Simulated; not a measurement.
**P2W: relaxation of cell and atoms with PBEsol**

The system is P2W.

```xyz
6
Lattice="1.5824 -5.5800 0.0000 1.5824 5.5800 0.0000 0.0000 0.0000 4.9732" Properties=species:S:1:pos:R:3 pbc="T T T"
W     1.5824    4.5405    2.4866
W     1.5824   -4.5405    0.0000
P     1.5824    2.2543    1.4935
P     1.5824   -2.2543    3.9801
P     1.5824    0.7823    3.0670
P     1.5824   -0.7823    0.5804
```

- Program: an electronic-structure code
- Task: relaxation of cell and atoms
- Functional: PBEsol
- Potentials or basis: built-in PAW
- Cutoff: 420 eV (not typed: the program's choice for these potentials)
- k mesh: 9 × 9 × 6
- Occupations: fermi-dirac, width 0.05 eV
- Spin: no spin polarisation
- Target pressure (GPa): 0

- Relaxed volume: 14.48 Å³/atom
- Relaxed cell: a = 5.786 Å, b = 5.786 Å, c = 4.950 Å, α = 90.00°, β = 90.00°, γ = 148.39°
- Space group after relaxing (to 0.05 Å): Cmc2_1 (No. 36)
- Energy gained by relaxing: 1.6 meV/atom
- Ionic steps: 7
- Pressure after relaxing: 0.0 GPa
- Band gap on the k mesh: none (metal or under the smearing width)

The path:
| step | energy change (eV) | largest force (eV/Å) | volume (Å³) |
| --- | --- | --- | --- |
| 1 | 0.0000 | 0.1925 | 87.83 |
| 2 | -0.0053 | 0.0922 | 86.19 |
| 3 | -0.0096 | 0.0333 | 86.83 |
| 4 | -0.0096 | 0.0225 | 86.84 |
| 5 | -0.0097 | 0.0117 | 86.87 |
| 6 | -0.0097 | 0.0012 | 86.85 |
| 7 | -0.0094 | 0.0012 | 86.85 |

Final structure:
```yaml
crystal:
  lattice:
    - [1.57577, -5.56754, 0.00000]
    - [1.57577, 5.56754, 0.00000]
    - [0.00000, 0.00000, 4.94980]
  atoms:
    - { symbol: W, position: [0.09318, 0.90682, 0.50042] }
    - { symbol: W, position: [0.90682, 0.09318, 0.00042] }
    - { symbol: P, position: [0.29692, 0.70308, 0.29927] }
    - { symbol: P, position: [0.70308, 0.29692, 0.79927] }
    - { symbol: P, position: [0.42985, 0.57015, 0.61731] }
    - { symbol: P, position: [0.57015, 0.42985, 0.11731] }
```

Levels at points of the mesh, in eV from the Fermi level:
```
            k point  band 22  band 23  band 24  band 25  band 26  band 27
 (0.00, 0.00, 0.00)    -1.55    -1.26    -0.90     0.29     1.34     1.34
(0.00, 0.00, -0.50)    -1.15    -0.20    -0.20     0.98     0.98     1.97
```

Wall time 100 s on 2 threads of Arm Neoverse V1 (shared host), peak memory 0.51 GiB.

Caveat: the plane-wave basis is chosen anew once the cell has moved, so the energies of steps on either side of that aren't comparable; the PAW data sets come from PBE, with cores solved anew for the run's functional, which leaves a small shift of forces and pressure. The run has no spin-orbit coupling, so splittings on W are missing.
